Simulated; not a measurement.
## Notes on ThIr$_{2}$

```
CELL_PARAMETERS angstrom
0.00000 3.82431 3.82431
3.82431 0.00000 3.82431
3.82431 3.82431 0.00000
ATOMIC_POSITIONS crystal
Ir 0.62500 0.62500 0.62500
Ir 0.12500 0.62500 0.62500
Ir 0.62500 0.62500 0.12500
Ir 0.62500 0.12500 0.62500
Th 0.00000 0.00000 0.00000
Th 0.25000 0.25000 0.25000
```

Single point with PBE, no spin polarisation. Cutoff 420 eV, PAW datasets, 6×6×6 Γ-centred k mesh, cold filling (width 0.0119 eV).

**Question.** Which element gives electrons and which takes them?

**Answer.** Bader charges in e: Th +1.60, Ir -0.80. In the mean Th gives up most and Ir takes most.

**Question.** Metal or insulator?

**Answer.** It is a metal, with about 5.7 states/eV a cell as the mean within 0.25 eV of the Fermi level, mostly Ir d (49 %), Th d (24 %) and Th f (15 %).

**Question.** Is the cell too large or too small?

**Answer.** The pressure is 5.1 GPa (compression positive), so with the atoms held at these fractions the cell would first expand.

**Question.** Is it stable against the elements?

**Answer.** -0.80 eV an atom against the elements' usual phases (free molecules for gases, crystals otherwise, with no correction for O₂ or N₂), so it is bound against them; other compounds may still compete. Relaxing would lower it.

Origin: a database entry at a rescaled volume. Caveats: many states at the Fermi level without spin polarisation, so a magnetic state may lie lower.

The run behind this (6 atoms in its input) needed 35 s of wall time on one thread (processor not recorded). The program was a development build.
